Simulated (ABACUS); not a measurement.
HoSb:

```xyz
2
Lattice="0.0000 3.0650 3.0650 3.0650 0.0000 3.0650 3.0650 3.0650 0.0000" Properties=species:S:1:pos:R:3 pbc="T T T"
Ho    0.0000    0.0000    0.0000
Sb    3.0650    3.0650    3.0650
```

| Property | Result |
| --- | --- |
| Program | ABACUS 3.10.1 |
| Task | single point |
| Functional | PBE |
| Potentials or basis | PseudoDojo NC SR 0.4.1 PBE standard, lanthanides 3+ (f in core) |
| Cutoff | 1102 eV |
| Density cutoff | 4408 eV |
| Basis | plane waves |
| k mesh | 8 × 8 × 8 |
| Occupations | fermi-dirac, width 0.05 eV |
| Spin | collinear spin, ferromagnetic start |
| Starting moments | [1.0, 1.0] μB |

On this cell: largest force zero by symmetry; net moment 0.00 μB per cell; band gap on the k mesh none (metal or under the smearing width).

The same run follows on a disturbed copy (atoms moved at random, drawn with an rms of 0.05 Å):

```
Ho Sb
1.0
     0.00000    3.06500    3.06500
     3.06500    0.00000    3.06500
     3.06500    3.06500    0.00000
Ho Sb
1 1
Direct
  0.00765 0.99563 0.99807
  0.51248 0.49360 0.49639
```

Task: What does the disturbed cell give?

Result: The energy (extrapolated to zero smearing) moves by +0.4 meV/atom; largest force 0.090 eV/Å; net moment 0.00 μB per cell; band gap on the k mesh none (metal or under the smearing width).

Forces on the atoms (eV/Å):
```
Ho  -0.060  0.051  0.045
Sb   0.060 -0.051 -0.045
```

Caveats: the magnetic or orbital state may not be the lowest; all typed moments are zero, and the program then starts from 1 μB on every atom; spin-orbit coupling is left out, which moves the levels of the heavy elements; the 4f electrons are frozen in the core as for a trivalent ion, so they carry no moment and show no levels; there are fewer bands than atomic start orbitals, so a level may be missed at k points of high symmetry (some runs).

Timing: of two timed runs behind this (PBE single point; inputs of 2 atoms), the shorter took 23 s of wall time and the longer 2.7 min, on 4 MPI ranks of AMD EPYC 9R14 (Zen 4). Launch command: `OMP_NUM_THREADS=1 mpirun -np 4 abacus > log`. The hosts were shared with other jobs.
